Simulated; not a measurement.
**Relaxing Cr$_{2}$C**

Computed with DFT PBE, scalar-relativistic, plane waves, PAW. (420 eV cutoff, 18×18×10 k-mesh, Gaussian smearing of 0.10 eV, no spin polarisation)

What was changed in Sc2C: Sc → Cr on all its sites, cell and atoms relaxed.

Input:

```yaml
crystal:
  lattice:
    - [2.8297361132, 0.0, 0.0]
    - [-1.4148680566, 2.4506233601, 0.0]
    - [0.0, 0.0, 4.2570448822]
  atoms:
    - { symbol: Cr, position: [0.6666666667, 0.3333333333, 0.7511990468] }
    - { symbol: Cr, position: [0.3333333333, 0.6666666667, 0.2488009532] }
    - { symbol: C, position: [0.0, 0.0, 0.5] }
basis:
  ecutwfc: 420
kpoints:
  mp_grid: { grid: [18, 18, 10] }
hamiltonian:
  xc: pbe
scf:
  occupations: { method: gaussian, width: 0.1 }
output:
  forces: true
  stress: true
  eigenvalues: true
relax:
  adjacent_minimum: "off"
  f_tol: 0.01
  max_steps: 60
  cell: { stress_tol: 0.1 }
```

F is the free energy. Steps run on the plane waves of an earlier cell, but the last one, and at times one on the way, on a freshly chosen basis, so a repeated geometry can differ a little in energy.

Steps:

```csv
step,F − F(1) (eV),largest force component (eV/Å),V (Å³/atom),P (GPa)
1,0.0000,0.065,9.840,-0.06
2,-0.0003,0.022,9.826,0.12
3,-0.0003,0.003,9.827,0.03
4,-0.0002,0.003,9.827,0.03
```

Relaxed structure:

```yaml
crystal:
  lattice:
    - [2.82721, 0.00000, 0.00000]
    - [-1.41361, 2.44844, 0.00000]
    - [0.00000, 0.00000, 4.25878]
  atoms:
    - { symbol: Cr, position: [0.66667, 0.33333, 0.75186] }
    - { symbol: Cr, position: [0.33333, 0.66667, 0.24814] }
    - { symbol: C, position: [0.00000, 0.00000, 0.50000] }
```

Symmetry: P-3m1, No. 164, trigonal system. Conventional cell: a = 2.827 Å, b = 2.827 Å, c = 4.259 Å, α = 90.00°, β = 90.00°, γ = 120.00°. Cr (site symmetry 3m) has 3 C at 1.95 Å as nearest neighbours. C (site symmetry -3m) has 6 Cr at 1.95 Å as nearest neighbours.

The run converged. The run took about 90 core-seconds.